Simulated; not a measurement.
# CsI: under pressure, part 3 of 4

This session takes CsI and sets out to relax the cell, relax to small forces and stress and follow cell and modes under pressure.

DFT PBEsol, scalar-relativistic, plane waves, PAW. The steps go on from the part before.

## (6) Relaxing at 6 GPa

At a set pressure the run lowers the enthalpy E + PV, so the energy alone may rise along the way.

File input.yaml:

```yaml
crystal:
  lattice:
    - [4.5070983244, 0.0, 0.0]
    - [0.0, 4.5070983244, 0.0]
    - [0.0, 0.0, 4.5070983244]
  atoms:
    - { symbol: Cs, position: [0.0, 0.0, 0.0] }
    - { symbol: I, position: [0.5, 0.5, 0.5] }
basis:
  ecutwfc: 420
kpoints:
  mp_grid: { grid: [6, 6, 6] }
hamiltonian:
  xc: pbesol
scf:
  occupations: { method: fixed }
output:
  forces: true
  stress: true
  eigenvalues: true
relax:
  adjacent_minimum: "off"
  f_tol: 0.001
  max_steps: 60
  cell: { stress_tol: 0.02, p_target: 6.0 }
```

Started as:

```
$ dft run input.yaml --threads 1 --pin off --max-ram 1228MiB --backend cpu --events-out ev --progress --plain --runs-dir out
```

Standard output:

```text
Warning: RAYON_NUM_THREADS=1 ignored (pool sized by the plan → 1); use --threads N
Engine: dft, x86_64-unknown-linux-gnu
Pseudopotentials: kind: paw
Pseudopotential: Cs, paw, valence charge 9, recommended cutoff 420 eV (normal), Cs.paw
Pseudopotential: I, paw, valence charge 17, recommended cutoff 420 eV (normal), I.paw
Functional definition: PBEsol
  exchange = pbesol_x
  correlation = pbesol_c
Crystal: 2 atoms, lattice volume = 91.557 Å³
Basis set: ecut = 420 eV, 1791 PW (Γ), exchange–correlation on 64×64×64 points (8 copies of the dense FFT grid, shifted against one another)
Bands: 17, of which v1, the nominal top of the filled ones, is band 13 counted from 1 (12 counted from 0)
Symmetry: 48 space group operations
Space group: Pm-3m (ITA 221), of the structure as read, at distance tolerance 4.5e-5 Å
k-points: 20 of 216
Non-local potential: Cs, projectors of the file, l = 0: 3, l = 1: 2, l = 2: 2, l = 3: 2
Non-local potential: I, projectors of the file, l = 0: 2, l = 1: 2, l = 2: 2, l = 3: 2
PAW form: soft (Blöchl's): semilocal exchange-correlation on the pseudo side does not see the compensation charge
PAW frozen core: Cs, regenerated for the run's functional, and the local potential with it (the file was generated under x = pbe(κ = 0.804, μ = 0.2195149727645171), c = pbe(β = 0.06672455060314922))
PAW frozen core: I, regenerated for the run's functional, and the local potential with it (the file was generated under x = pbe(κ = 0.804, μ = 0.2195149727645171), c = pbe(β = 0.06672455060314922))
PAW one-centre angular grid: Cs, 194 points (default); XC on 64 Gauss nodes
PAW one-centre angular grid: I, 590 points (default); XC on 64 Gauss nodes
Initial density: superposition of atomic densities (neutral atoms: chi_scale 0, normalization atom), corrected by the library's trained network
Initial wavefunctions: pseudopotential atomic-orbital guess
Functional: x = pbesol(κ = 0.804, μ = 0.12345679012345678), c = pbesol(β = 0.046)
SCF iter   1: F=—  HF=-13021.172333 eV  |F-HF|=—  |Δ(HF+E_count)|=         —  Δρ=1.70e-3  dr2=3.40e-3  ethr=1.77e-3  ⟨swp⟩=6.0  Hψ=1611  notcnv=0  defer=32
preconditioner: auto → Resta (q_TF=auto, 2.212 Å⁻¹)  ε∞=2.8  [insulator: Δε(μ)=3.835 eV  Ē_g=10.818 eV  n_scr=18 (ndim 8)  ℏωp=14.5 eV  f_vac=0.008  ε∞_Penn≈2.8]
SCF iter   2: F=—  HF=-13021.172351 eV  |F-HF|=—  |Δ(HF+E_count)|=   1.74e-5  Δρ=8.86e-4  dr2=7.60e-4  ethr=1.31e-5  ⟨swp⟩=3.1  Hψ=749  notcnv=0  defer=36
SCF iter   3: F=—  HF=-13021.172784 eV  |F-HF|=—  |Δ(HF+E_count)|=   4.33e-4  Δρ=2.44e-4  dr2=6.45e-5  ethr=2.92e-6  ⟨swp⟩=2.0  Hψ=452  notcnv=0  defer=36
SCF iter   4: F=—  HF=-13021.172854 eV  |F-HF|=—  |Δ(HF+E_count)|=   7.03e-5  Δρ=3.22e-5  dr2=8.20e-7  ethr=2.48e-7  ⟨swp⟩=2.0  Hψ=534  notcnv=0  defer=36
iter 5 did not close the SCF: its close was put off for the readings that it lacked (scf_convergence_deferred on its scf_iter line)
SCF iter   5: F=-13021.172855 eV  HF=-13021.172855 eV  |F-HF|=5.99e-8  |Δ(HF+E_count)|=   1.43e-6  Δρ=4.74e-6  dr2=2.17e-8  ethr=3.15e-9  ⟨swp⟩=2.1  Hψ=502  notcnv=0  defer=36
SCF iter   6: F=-13021.172855 eV  HF=-13021.172855 eV  |F-HF|=1.50e-9  |Δ(HF+E_count)|=   6.55e-8  Δρ=8.68e-7  dr2=8.53e-10  ethr=8.34e-11  ⟨swp⟩=8.2  Hψ=2084  notcnv=0
SCF 1 converged in 6 iterations: F = -13021.172855 eV  dr2 = 8.53e-10
relax step   1: F+E_penalty+E_count = -13021.17285533 eV  Δ(F+E_penalty+E_count) = +0.000e0 eV  max|allowed force component| = 1.476e-29 eV/Å  Δτ_max = 0.0000 Å  P = +0.000 GPa  Ω = 91.557 Å³  (6 SCF iters, dr2 threshold 1.00e-7 eV, accepted)
Crystal: 2 atoms, lattice volume = 79.030 Å³
Basis set: ecut = 420 eV, 1551 PW (Γ), exchange–correlation on 64×64×64 points (8 copies of the dense FFT grid, shifted against one another)
Initial density: handed on by an earlier stage of this run
Initial wavefunctions: those handed on with the density
iter 1 solved again at ethr=1.21e-4 eV; its pass at ethr=3.10e-3 eV (dr2=3.16e-2 eV) is discarded
SCF iter   1: F=—  HF=-13021.093574 eV  |F-HF|=—  |Δ(HF+E_count)|=         —  Δρ=3.82e-3  dr2=3.17e-2  ethr=1.21e-4  ⟨swp⟩=1.6  Hψ=2070  notcnv=0  defer=34
preconditioner: auto → Resta (q_TF=auto, 2.267 Å⁻¹)  ε∞=3.0  [insulator: Δε(μ)=3.524 eV  Ē_g=11.013 eV  n_scr=18 (ndim 8)  ℏωp=15.6 eV  f_vac=0.000  ε∞_Penn≈3.0]
SCF iter   2: F=—  HF=-13021.082705 eV  |F-HF|=—  |Δ(HF+E_count)|=   1.09e-2  Δρ=1.60e-3  dr2=5.56e-3  ethr=1.21e-4  ⟨swp⟩=2.5  Hψ=456  notcnv=0  defer=37
SCF iter   3: F=—  HF=-13021.080528 eV  |F-HF|=—  |Δ(HF+E_count)|=   2.18e-3  Δρ=4.25e-4  dr2=1.95e-4  ethr=2.14e-5  ⟨swp⟩=3.2  Hψ=548  notcnv=0  defer=37
SCF iter   4: F=—  HF=-13021.080528 eV  |F-HF|=—  |Δ(HF+E_count)|=   2.67e-7  Δρ=1.13e-4  dr2=1.28e-5  ethr=7.50e-7  ⟨swp⟩=2.1  Hψ=556  notcnv=0  defer=37
SCF iter   5: F=-13021.080530 eV  HF=-13021.080530 eV  |F-HF|=2.39e-7  |Δ(HF+E_count)|=   1.80e-6  Δρ=1.45e-5  dr2=1.71e-7  ethr=7.69e-10  ⟨swp⟩=8.7  Hψ=2493  notcnv=0
SCF 2 converged in 5 iterations: F = -13021.080530 eV  dr2 = 1.71e-7
relax step   2: F+E_penalty+E_count = -13021.08053009 eV  Δ(F+E_penalty+E_count) = +9.233e-2 eV  max|allowed force component| = 2.843e-30 eV/Å  Δτ_max = 0.0000 Å  P = +2.776 GPa  Ω = 79.030 Å³  energy of the carried Pulay correction = +7.752e-4 eV  (5 SCF iters, dr2 threshold 2.00e-7 eV, accepted)
Crystal: 2 atoms, lattice volume = 68.242 Å³
Basis set: ecut = 420 eV, 1357 PW (Γ), exchange–correlation on 64×64×64 points (8 copies of the dense FFT grid, shifted against one another)
iter 1 solved again at ethr=7.22e-5 eV; its pass at ethr=3.10e-3 eV (dr2=1.88e-2 eV) is discarded
SCF iter   1: F=—  HF=-13020.745093 eV  |F-HF|=—  |Δ(HF+E_count)|=         —  Δρ=3.40e-3  dr2=1.89e-2  ethr=7.22e-5  ⟨swp⟩=1.8  Hψ=2077  notcnv=0  defer=35
preconditioner: auto → Resta (q_TF=auto, 2.323 Å⁻¹)  ε∞=3.2  [insulator: Δε(μ)=3.081 eV  Ē_g=11.305 eV  n_scr=18 (ndim 8)  ℏωp=16.8 eV  f_vac=0.000  ε∞_Penn≈3.2]
SCF iter   2: F=—  HF=-13020.738608 eV  |F-HF|=—  |Δ(HF+E_count)|=   6.49e-3  Δρ=1.53e-3  dr2=3.64e-3  ethr=7.22e-5  ⟨swp⟩=2.5  Hψ=454  notcnv=0  defer=38
SCF iter   3: F=—  HF=-13020.737251 eV  |F-HF|=—  |Δ(HF+E_count)|=   1.36e-3  Δρ=3.77e-4  dr2=9.94e-5  ethr=1.40e-5  ⟨swp⟩=3.0  Hψ=552  notcnv=0  defer=37
SCF iter   4: F=—  HF=-13020.737253 eV  |F-HF|=—  |Δ(HF+E_count)|=   2.18e-6  Δρ=6.76e-5  dr2=4.31e-6  ethr=3.82e-7  ⟨swp⟩=2.1  Hψ=491  notcnv=0  defer=37
SCF iter   5: F=-13020.737254 eV  HF=-13020.737254 eV  |F-HF|=8.09e-8  |Δ(HF+E_count)|=   7.59e-7  Δρ=1.28e-5  dr2=1.16e-7  ethr=7.69e-10  ⟨swp⟩=8.9  Hψ=2530  notcnv=0
SCF 3 converged in 5 iterations: F = -13020.737254 eV  dr2 = 1.16e-7
relax step   3: F+E_penalty+E_count = -13020.73725381 eV  Δ(F+E_penalty+E_count) = +3.433e-1 eV  max|allowed force component| = 6.968e-30 eV/Å  Δτ_max = 0.0000 Å  P = +8.115 GPa  Ω = 68.242 Å³  energy of the carried Pulay correction = +1.541e-3 eV  (5 SCF iters, dr2 threshold 2.00e-7 eV, accepted)
Crystal: 2 atoms, lattice volume = 72.143 Å³
Basis set: ecut = 420 eV, 1365 PW (Γ), exchange–correlation on 64×64×64 points (8 copies of the dense FFT grid, shifted against one another)
iter 1 solved again at ethr=9.95e-6 eV; its pass at ethr=3.10e-3 eV (dr2=2.59e-3 eV) is discarded
SCF iter   1: F=—  HF=-13020.904905 eV  |F-HF|=—  |Δ(HF+E_count)|=         —  Δρ=1.26e-3  dr2=2.70e-3  ethr=9.95e-6  ⟨swp⟩=2.6  Hψ=2062  notcnv=0  defer=37
preconditioner: auto → Resta (q_TF=auto, 2.302 Å⁻¹)  ε∞=3.1  [insulator: Δε(μ)=3.489 eV  Ē_g=11.245 eV  n_scr=18 (ndim 8)  ℏωp=16.4 eV  f_vac=0.000  ε∞_Penn≈3.1]
SCF iter   2: F=—  HF=-13020.903988 eV  |F-HF|=—  |Δ(HF+E_count)|=   9.17e-4  Δρ=5.66e-4  dr2=5.09e-4  ethr=9.95e-6  ⟨swp⟩=2.6  Hψ=459  notcnv=0  defer=37
SCF iter   3: F=—  HF=-13020.903806 eV  |F-HF|=—  |Δ(HF+E_count)|=   1.82e-4  Δρ=1.43e-4  dr2=1.52e-5  ethr=1.96e-6  ⟨swp⟩=2.2  Hψ=519  notcnv=0  defer=37
SCF iter   4: F=—  HF=-13020.903807 eV  |F-HF|=—  |Δ(HF+E_count)|=   8.10e-7  Δρ=2.82e-5  dr2=7.80e-7  ethr=5.84e-8  ⟨swp⟩=2.0  Hψ=475  notcnv=0  defer=34
SCF iter   5: F=-13020.903807 eV  HF=-13020.903807 eV  |F-HF|=1.70e-8  |Δ(HF+E_count)|=   1.39e-7  Δρ=4.88e-6  dr2=1.82e-8  ethr=7.69e-10  ⟨swp⟩=9.1  Hψ=2203  notcnv=0
SCF 4 converged in 5 iterations: F = -13020.903807 eV  dr2 = 1.82e-8
relax step   4: F+E_penalty+E_count = -13020.90380732 eV  Δ(F+E_penalty+E_count) = -1.666e-1 eV  max|allowed force component| = 2.202e-30 eV/Å  Δτ_max = 0.0000 Å  P = +5.703 GPa  Ω = 72.143 Å³  energy of the carried Pulay correction = +1.252e-3 eV  (5 SCF iters, dr2 threshold 2.00e-7 eV, accepted)
Crystal: 2 atoms, lattice volume = 71.638 Å³
iter 1 solved again at ethr=9.28e-8 eV; its pass at ethr=3.10e-3 eV (dr2=2.41e-5 eV) is discarded
SCF iter   1: F=—  HF=-13020.885460 eV  |F-HF|=—  |Δ(HF+E_count)|=         —  Δρ=1.63e-4  dr2=4.55e-5  ethr=9.28e-8  ⟨swp⟩=3.0  Hψ=1901  notcnv=0  defer=37
eigensolver tolerance schedule calibrated: the retry pair's looser diagonalisation under-reported the residual by θ = 0.47 (0.10/decade); ethr = c·dr2/N_el runs at the constant in force after the calibration composes with the one it found (an armed cap, an earlier calibration), c = 9.3e-2
preconditioner: auto → Resta (q_TF=auto, 2.304 Å⁻¹)  ε∞=3.1  [insulator: Δε(μ)=3.403 eV  Ē_g=11.242 eV  n_scr=18 (ndim 8)  ℏωp=16.4 eV  f_vac=0.000  ε∞_Penn≈3.1]
SCF iter   2: F=—  HF=-13020.885447 eV  |F-HF|=—  |Δ(HF+E_count)|=   1.34e-5  Δρ=7.16e-5  dr2=8.18e-6  ethr=9.28e-8  ⟨swp⟩=2.0  Hψ=456  notcnv=0  defer=37
SCF iter   3: F=—  HF=-13020.885444 eV  |F-HF|=—  |Δ(HF+E_count)|=   3.23e-6  Δρ=1.72e-5  dr2=2.65e-7  ethr=2.92e-8  ⟨swp⟩=2.6  Hψ=490  notcnv=0  defer=38
SCF iter   4: F=-13020.885444 eV  HF=-13020.885444 eV  |F-HF|=1.64e-9  |Δ(HF+E_count)|=   1.71e-8  Δρ=5.46e-6  dr2=2.65e-8  ethr=7.15e-10  ⟨swp⟩=9.3  Hψ=2184  notcnv=0
SCF 5 converged in 4 iterations: F = -13020.885444 eV  dr2 = 2.65e-8
relax step   5: F+E_penalty+E_count = -13020.88544356 eV  Δ(F+E_penalty+E_count) = +1.836e-2 eV  max|allowed force component| = 1.049e-29 eV/Å  Δτ_max = 0.0000 Å  P = +5.978 GPa  Ω = 71.638 Å³  energy of the carried Pulay correction = +1.289e-3 eV  (4 SCF iters, dr2 threshold 2.00e-7 eV, accepted)
Crystal: 2 atoms, lattice volume = 71.600 Å³
iter 1 solved again at ethr=6.06e-10 eV; its pass at ethr=3.10e-3 eV (dr2=1.58e-7 eV) is discarded
SCF iter   1: F=—  HF=-13020.884016 eV  |F-HF|=—  |Δ(HF+E_count)|=         —  Δρ=1.19e-5  dr2=2.39e-7  ethr=6.06e-10  ⟨swp⟩=3.0  Hψ=1772  notcnv=0
preconditioner: auto → Resta (q_TF=auto, 2.304 Å⁻¹)  ε∞=3.1  [insulator: Δε(μ)=3.408 eV  Ē_g=11.245 eV  n_scr=18 (ndim 8)  ℏωp=16.4 eV  f_vac=0.000  ε∞_Penn≈3.1]
SCF iter   2: F=—  HF=-13020.884018 eV  |F-HF|=—  |Δ(HF+E_count)|=   1.84e-6  Δρ=6.56e-6  dr2=5.98e-8  ethr=6.06e-10  ⟨swp⟩=2.0  Hψ=396  notcnv=0
SCF iter   3: F=—  HF=-13020.884018 eV  |F-HF|=—  |Δ(HF+E_count)|=   1.21e-8  Δρ=1.78e-6  dr2=2.57e-9  ethr=2.30e-10  ⟨swp⟩=2.5  Hψ=463  notcnv=0
SCF iter   4: F=-13020.884018 eV  HF=-13020.884018 eV  |F-HF|=8.55e-11  |Δ(HF+E_count)|=  6.08e-10  Δρ=4.11e-7  dr2=1.59e-10  ethr=4.64e-12  ⟨swp⟩=7.1  Hψ=1817  notcnv=0
SCF 6 converged in 4 iterations: F = -13020.884018 eV  dr2 = 1.59e-10
relax step   6: F+E_penalty+E_count = -13020.88401790 eV  Δ(F+E_penalty+E_count) = +1.426e-3 eV  max|allowed force component| = 5.095e-31 eV/Å  Δτ_max = 0.0000 Å  P = +5.999 GPa  Ω = 71.600 Å³  energy of the carried Pulay correction = +1.292e-3 eV  (4 SCF iters, dr2 threshold 1.21e-9 eV, accepted)
Basis set: ecut = 420 eV, 1365 PW (Γ), exchange–correlation on 60×60×60 points (8 copies of the dense FFT grid, shifted against one another)
Initial wavefunctions: pseudopotential atomic-orbital guess (no wavefunctions were taken with the density)
iter 1 solved again at ethr=6.46e-7 eV; its pass at ethr=3.10e-3 eV (dr2=1.68e-4 eV) is discarded
SCF iter   1: F=—  HF=-13020.882858 eV  |F-HF|=—  |Δ(HF+E_count)|=         —  Δρ=1.32e-4  dr2=1.65e-6  ethr=6.46e-7  ⟨swp⟩=3.0  Hψ=2434  notcnv=0  defer=37
SCF iter   2: F=—  HF=-13020.882864 eV  |F-HF|=—  |Δ(HF+E_count)|=   5.84e-6  Δρ=6.58e-5  dr2=4.10e-7  ethr=6.33e-9  ⟨swp⟩=2.0  Hψ=588  notcnv=0  defer=37
SCF iter   3: F=—  HF=-13020.882865 eV  |F-HF|=—  |Δ(HF+E_count)|=   8.11e-7  Δρ=9.79e-6  dr2=1.04e-8  ethr=1.58e-9  ⟨swp⟩=3.0  Hψ=580  notcnv=0  defer=37
SCF iter   4: F=—  HF=-13020.882865 eV  |F-HF|=—  |Δ(HF+E_count)|=   2.33e-8  Δρ=1.17e-6  dr2=5.45e-10  ethr=4.01e-11  ⟨swp⟩=2.0  Hψ=487  notcnv=0  defer=37
SCF iter   5: F=—  HF=-13020.882865 eV  |F-HF|=—  |Δ(HF+E_count)|=  1.82e-11  Δρ=9.74e-8  dr2=4.45e-12  ethr=2.10e-12  ⟨swp⟩=2.1  Hψ=483  notcnv=0  defer=37
SCF iter   6: F=-13020.882865 eV  HF=-13020.882865 eV  |F-HF|=5.46e-12  |Δ(HF+E_count)|=  1.82e-12  Δρ=1.61e-8  dr2=1.65e-13  ethr=1.00e-12  ⟨swp⟩=10.4  Hψ=2152  notcnv=0
SCF 7 converged in 6 iterations: F = -13020.882865 eV  dr2 = 1.65e-13
relax step   7: F+E_penalty+E_count = -13020.88286454 eV  Δ(F+E_penalty+E_count) = +1.153e-3 eV  max|allowed force component| = 4.725e-30 eV/Å  Δτ_max = 0.0000 Å  P = +5.993 GPa  Ω = 71.600 Å³  stress off target by 6.84e-3 GPa  SCF on the basis re-selected at this cell (its energy is not comparable with the rows above)  (6 SCF iters)
basis re-selected at this cell: Δ(F+E_penalty+E_count) = +1.153e-3 eV, ΔP = -0.006 GPa vs the last step (what re-selecting the basis moved, of the pressure what is left beyond the Pulay correction that the steps carried, after the strain that the cell walked since its last selection, with what the two solves' SCF thresholds leave and, on support functions, any second-order correction that the steps lacked; it is no measure of the basis error at this ecutwfc). The dense FFT grid was sized anew with the basis: this SCF ran on 30×30×30 points, the steps before it on 32×32×32, so part of this shift can come from that change (see relax.cell in the input reference). This SCF's stress stands 6.84e-3 GPa from its target on what of the cell is left free (relax.cell.stress_tol is 2.00e-2 GPa) and its largest allowed force component is 4.72e-30 eV/Å (relax.f_tol is 1.00e-3 eV/Å): within both
SCF converged after 6 iterations
Free energy (F): -13020.882865 eV
Harris-Foulkes:  -13020.882865 eV  (|F-HF|=5.46e-12)
Internal energy: -13020.882865 eV  (E = F + TS)
E sigma→0 (E₀):  -13020.882865 eV
Fermi energy:    6.976264 eV
--- Per-component energies (eV) ---
  E_band       = -361.277691
  E_kinetic    = 336.357490
  E_local      = -2121.178870  (includes V_loc(G=0)·N_el)
  E_nonlocal   = -56.712317
  E_hartree    = 1089.370592
  E_xc         = -302.623277
  E_vxc        = -258.317422  (∫ρ·V_xc dr)
  E_paw        = -9720.950152  (= ΣΔE_a)
  E_vpaw       = -440.167763  (= ΣTr[D̂ρ^β])
  E_aug_tail   = 0.000011  (compensation charges beyond the density's cutoff)
  E_ewald      = -2245.702644
  E_core_change = 0.556302  (= ΣΔE_core)
  E_smearing   = -0.000000  (= −TS)
  E_closure    = 0.000000  (closes the sum)
  Σ components = -13020.882865   (vs F -13020.882865, Δ=0.00e0)
--- Forces (eV/Å), atoms counted from 1 ---
  atom   1  Cs     0.00000000     0.00000000    -0.00000000
  atom   2  I      0.00000000     0.00000000     0.00000000
  max |Σ_I F_I| component: 9.48e-30 eV/Å
--- Stress (GPa, compression-positive) ---
        5.993156       0.000000      -0.000000
        0.000000       5.993156       0.000000
       -0.000000       0.000000       5.993156
  P = ⅓ Tr σ = 5.9932 GPa (59.932 kbar)
--- Band table (eV; the first three rows and the last of 20) ---
  k-point 0: bands = ["-36.1858", "-36.1858", "-36.1858", "-36.1829", "-36.1829", "-13.2386", "-4.2968", "0.1379", "0.1379", "0.1379", "6.9763", "6.9763", "6.9763", "10.3846", "10.3846", "11.8812", "15.2693"]
  k-point 1: bands = ["-36.1859", "-36.1859", "-36.1858", "-36.1829", "-36.1827", "-13.2157", "-4.3382", "0.0885", "0.1860", "0.1860", "6.1843", "6.8548", "6.8548", "10.5917", "11.2375", "12.7573", "15.1215"]
  k-point 2: bands = ["-36.1860", "-36.1860", "-36.1858", "-36.1829", "-36.1823", "-13.1691", "-4.4331", "0.0536", "0.2866", "0.2866", "5.0359", "6.6045", "6.6045", "11.1796", "13.1542", "14.1983", "14.2776"]
  k-point 19: bands = ["-36.1862", "-36.1862", "-36.1862", "-36.1816", "-36.1816", "-13.0024", "-3.7457", "-0.3877", "-0.3877", "-0.3877", "4.7143", "4.7143", "4.7143", "15.1134", "15.1134", "15.1134", "16.3126"]
--- Relaxed structure (6 steps of the walk, 6 accepted, 1 SCFs on fresh bases) ---
  F+E_penalty+E_count = -13020.88286454 eV   max|allowed force component| = 4.725e-30 eV/Å   (the final SCF, on the basis selected at the relaxed cell)
  cell:  # Å, volume = 71.5998 Å³
    - [4.152444782952419, -4.387509154557172e-33, -2.0583376280638583e-33]
    - [2.989203767851023e-34, 4.152444782952419, 0.0]
    - [-2.3151282873154895e-33, 0.0, 4.152444782952419]
  atoms:
    - { symbol: Cs, position: [-3.5609199196612155e-36, -8.902299799695132e-37, -9.715913401108258e-48] }
    - { symbol: I, position: [0.5, 0.5, 0.5] }
```

Wall time 16 s (1 thread of Intel Xeon Platinum 8259CL at 2.50GHz (Skylake/Cascade Lake), shared host); peak memory 0.44 GiB.

The steps of the relaxation:

```csv
step,energy from step 1 (eV/cell),largest force component (eV/Å),pressure (GPa),volume (Å³)
1,0.0000,0.0000,0.00,91.56
2,0.0923,0.0000,2.78,79.03
3,0.4356,0.0000,8.12,68.24
4,0.2690,0.0000,5.70,72.14
5,0.2874,0.0000,5.98,71.64
6,0.2888,0.0000,6.00,71.60
7,0.2900,0.0000,5.99,71.60
```

Step 1 is the start. Step 7 repeats the geometry before it on a plane-wave basis chosen anew for that cell, so its energy need not be comparable with the rows above.

«Before» is this run's own start.

|  | before | after | change |
| --- | --- | --- | --- |
| a (Å) | 4.507 | 4.152 | -7.9 % |
| b (Å) | 4.507 | 4.152 | -7.9 % |
| c (Å) | 4.507 | 4.152 | -7.9 % |
| volume (Å³/atom) | 45.78 | 35.80 | -21.8 % |
| shortest distance (Å) | 3.903 | 3.596 | -7.9 % |
| space group (0.01 Å) | Pm-3m | Pm-3m | same |

The run keeps the 48 symmetry operations of the start, so it could not have lowered the symmetry.

(Continued in part 4 of 4.)
